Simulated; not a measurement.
## CdInS2: what symmetry allows forces and stress to be

```
CELL_PARAMETERS angstrom
3.82624 -0.01443 -0.02608
-1.92562 3.33528 0.00000
-0.04590 -0.02649 6.64687
ATOMIC_POSITIONS crystal
Cd 0.00000 0.01204 0.00000
In 0.00000 0.99304 0.50000
S 0.66857 0.33175 0.75720
S 0.33143 0.66317 0.24280
```

Level of theory: DFT PBE, scalar-relativistic, plane waves, PAW.

Cutoff 420 eV; k points 12×12×6 on the computed 4-atom cell (Γ-centred); Gaussian smearing, width 0.10 eV; no spin polarisation.

This distorted cell has space group C2, with 2 operations.

Question: Without a calculation: in which directions can each atom feel a force?

Answer: A force must be left unchanged by every operation that keeps its atom in place, so it lies in the space that those operations leave fixed. Atoms that the group maps onto each other feel forces of one size.
```tsv
atom	site symmetry	operations at the site	equivalent to atom	allowed force (Cartesian)
Cd1	2	2	1	along (-0.50, 0.87, 0.00)
In2	2	2	2	along (-0.50, 0.87, 0.00)
S3	1	1	3	any direction
S4	1	1	3	any direction
```

That leaves 5 independent force components of 12, tied by 1 condition that the forces sum to zero, so 4 remain. A relaxation in this cell that keeps the symmetry moves the atoms in these directions alone.

Question: And the stress tensor?

Answer: It must be invariant under the point group, which leaves 4 independent components. Linear relations between components hold in this frame.

Question: Do the computed values obey this?

Answer: Yes. Forces (eV/Å):
```
Cd1  0.063 -0.109  0.000
In2 -0.005  0.010  0.000
S3  -0.023  0.053 -0.002
S4  -0.034  0.047  0.002
```

Stress (GPa, compression positive, xx yy zz yz xz xy): 2.57 2.31 4.55 0.22 0.38 0.23. The program imposes the same operations on density, forces and stress, so this confirms the analysis and is no independent test of the calculation.

Spin polarisation was left out, and a magnetic state may lie lower.

The PBE single point behind this (4 atoms in its input) needed 34 s of wall time on one thread (processor not recorded). Command: `dft run input.yaml --threads 1 --pin off --max-ram 1331MiB --backend cpu --events-out ev --progress --plain --runs-dir out`. The program was a development build.
